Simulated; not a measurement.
Set up this calculation, as the native input.

```
Task                : relaxation of cell and atoms
Functional          : PBEsol
Potentials or basis : all-electron LAPW, scalar-relativistic
Basis error allowed : 0.002 eV/atom
k mesh              : 8 × 8 × 6
Occupations         : fermi-dirac, width 0.05 eV
Spin                : no spin polarisation
```

The system is ThSi2.

```xyz
3
Lattice="3.9850 0.0000 0.0000 -1.9925 3.4511 0.0000 0.0000 0.0000 4.2200" Properties=species:S:1:pos:R:3 pbc="T T T"
Th    0.0000    0.0000    0.0000
Si    1.9925    1.1504    2.1100
Si    0.0000    2.3007    2.1100
```

These files were run (other wordings do the same):

input.yaml

```yaml
crystal:
  lattice:
    - [3.985, 0.0, 0.0]
    - [-1.9925, 3.4511112341, 0.0]
    - [0.0, 0.0, 4.22]
  atoms:
    - { symbol: Th, position: [0.0, 0.0, 0.0] }
    - { symbol: Si, position: [0.6666666667, 0.3333333333, 0.5] }
    - { symbol: Si, position: [0.3333333333, 0.6666666667, 0.5] }
kpoints:
  mp_grid: { grid: [8, 8, 6] }
scf:
  occupations: { method: fermi_dirac, width: 0.05 }
hamiltonian:
  xc: pbesol
  pseudopotentials: { kind: all_electron, lapw: { basis_error: 0.002 } }
output:
  forces: true
  stress: true
relax:
  f_tol: 0.005
  max_steps: 60
  cell: {}
```

Potentials or basis: all-electron LAPW, scalar-relativistic.

Command:

```bash
$ dft run input.yaml --threads 4 --pin off --max-ram 12288MiB --backend cpu --events-out ev --progress --plain --runs-dir out
```

It gave:

```yaml
Relaxed_volume: 19.90 Å³/atom
Relaxed_cell: a = 4.094 Å, b = 4.094 Å, c = 4.112 Å, α = 90.00°, β = 90.00°, γ = 120.00°
Space_group_after_relaxing_to_0.05_Å: P6/mmm (No. 191)
Energy_gained_by_relaxing: 20.1 meV/atom
Ionic_steps: 6
Pressure_after_relaxing: 0.0 GPa
```

Wall time 21 s on 4 threads of AMD EPYC 7R43 64-Core Processor (Zen 3), on a shared host, peak memory 0.41 GiB.
